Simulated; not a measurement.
How settings move the results for MgSe

```
Mg Se
1.0
     0.00000    2.72550    2.72550
     2.72550    0.00000    2.72550
     2.72550    2.72550    0.00000
Mg Se
1 1
Direct
  0.00000 0.00000 0.00000
  0.50000 0.50000 0.50000
```

Atoms are numbered in the order listed.

The cell is COD entry 9008673, as deposited and not checked against the literature; nothing was relaxed. It is an old determination, and later ones may differ.

The calculation used DFT, PBE, all-electron LAPW, scalar-relativistic.

The runs use a Γ-centred 8×8×8 k mesh, Fermi–Dirac smearing of 0.02 eV, basis error target 1 meV/atom, no spin polarisation. One setting is then changed at a time.

```json
{"LAPW cutoff (eV)": "192 (base)", "free energy less the base's (meV/atom)": "0.0", "P (GPa)": "2.03", "gap on the mesh (eV)": "1.820"}
{"LAPW cutoff (eV)": "90", "free energy less the base's (meV/atom)": "27.4", "P (GPa)": "2.41", "gap on the mesh (eV)": "1.821"}
{"LAPW cutoff (eV)": "120", "free energy less the base's (meV/atom)": "5.6", "P (GPa)": "2.11", "gap on the mesh (eV)": "1.820"}
{"LAPW cutoff (eV)": "320", "free energy less the base's (meV/atom)": "-0.2", "P (GPa)": "2.02", "gap on the mesh (eV)": "1.820"}
{"LAPW cutoff (eV)": "400", "free energy less the base's (meV/atom)": "-0.2", "P (GPa)": "2.02", "gap on the mesh (eV)": "1.820"}
```

Timing: 5 timed runs behind this (inputs of 2 atoms) needed 2.7 to 12 s of wall time each (median 8.1 s), on one thread of Arm Neoverse V1 (where recorded). Some hosts were shared, and the program was a development build.
